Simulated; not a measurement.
# CaH12Cl2O6: field gradients at two levels of theory

Cell: a measured structure from the Crystallography Open Database (COD) whose atoms were relaxed with PBE, the cell held.

Space group P321 (No. 150); a = 7.8760, c = 3.9540 Å, γ = 120.00°.

```csv
site,Wyckoff,site symmetry,x,y,z
Ca,1a,32.,0.0000,0.0000,0.0000
H2,6g,1,0.7654,0.1137,0.5182
H8,6g,1,0.4359,0.1003,0.0992
Cl,2d,3..,0.6667,0.3333,0.4030
O16,3f,.2.,0.7852,0.0000,0.5000
O19,3e,.2.,0.3110,0.0000,0.0000
```

One atom of each set is listed.

First run. Level of theory: DFT, PBE, plane waves and PAW, scalar-relativistic, 420 eV cutoff, Γ-centred 3×3×5 k-points, Fermi–Dirac smearing 0.02 eV.

| site | V_zz (10²¹ V/m²) | η |
| --- | --- | --- |
| Ca | 0.46 | 0.00 |
| H2 | 3.56 | 0.11 |
| H8 | 3.57 | 0.14 |
| Cl | -3.26 | 0.00 |
| O16 | -13.33 | 0.78 |
| O19 | -14.83 | 0.71 |

Second run. The same atoms and settings, except that the gradients are read without the response of the frozen cores to their surroundings (frozen_core: stored), which the first run includes.

(1) What does the second run give?

Results:

(1) 

| site | V_zz | η | change of V_zz |
| --- | --- | --- | --- |
| Ca | 0.47 | 0.00 | +0.01 |
| H2 | 3.56 | 0.11 | 0.00 |
| H8 | 3.57 | 0.14 | 0.00 |
| Cl | -3.21 | 0.00 | +0.05 |
| O16 | -13.69 | 0.78 | -0.36 |
| O19 | -15.23 | 0.71 | -0.40 |

The largest change of V_zz is on O19, from -14.83 to -15.23. In per cent, |V_zz| changes by 0 on H, -2 on Cl, +3 on O (all sites that start above 0.5).

The lattice is static: at room temperature water may turn and average the couplings of its hydrogen.

Time and hardware: of two timed runs behind this (inputs of 21 atoms), the shorter took 10 s of wall time and the longer 36 s, on one thread of Intel Xeon 6975P-C (Granite Rapids). Launch command: `dft run input.yaml --threads 1 --pin off --max-ram 2560MiB --backend cpu --events-out ev --progress --plain --runs-dir out`. The hosts were shared, and the program was a development build.
